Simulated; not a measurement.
Mg2Si, DFT, PBE, all-electron LAPW, scalar-relativistic, run on 1 thread of Arm Neoverse V2 on a shared host.

The cell is COD entry 9009039, as deposited and not checked against the literature; nothing was relaxed. It differs from other determinations. The listed cell was then made from it by scaling, straining or moving an atom.

Command: `dft run input.yaml --threads 1 --pin off --max-ram 4096MiB --backend cpu --events-out ev --progress --plain --runs-dir out`

```yaml
crystal:
  lattice:
    - [0.0, 3.195, 3.1311]
    - [3.195, 0.0, 3.1311]
    - [3.195, 3.195, 0.0]
  atoms:
    - { symbol: Mg, position: [0.25, 0.25, 0.25] }
    - { symbol: Mg, position: [0.75, 0.75, 0.75] }
    - { symbol: Si, position: [0.0, 0.0, 0.0] }
kpoints:
  mp_grid: { grid: [9, 9, 9] }
  band_path:
    path:
      - [0.0, 0.0, 0.0]
      - [0.0, 0.5, 0.5]
      - [0.25, 0.75, 0.5]
      - [0.0, 0.5, 0.0]
      - [0.0, 0.0, 0.0]
      - [0.5, 0.5, 0.0]
      - [0.3801541025, 0.6198458975, 0.0]
      - [-0.3801541025, 0.3801541025, 0.0]
      - [0.0, 0.0, 0.0]
    npoints: 5
scf:
  occupations: { method: fermi_dirac, width: 0.05 }
hamiltonian:
  xc: pbe
  pseudopotentials: { kind: all_electron, lapw: { basis_error: 0.0005 } }
output:
  forces: true
  stress: true
  eigenvalues: true
```

(1) How large is the problem that the program sets up?

(2) About how long does it take, and how much memory does it use?

Answers

(1) 75 irreducible k-points, 323 plane waves at Γ, 20 bands.

(2) 12 s of wall time for 7 SCF iterations, with a peak of 0.34 GiB. Times on shared machines scatter by tens of per cent.
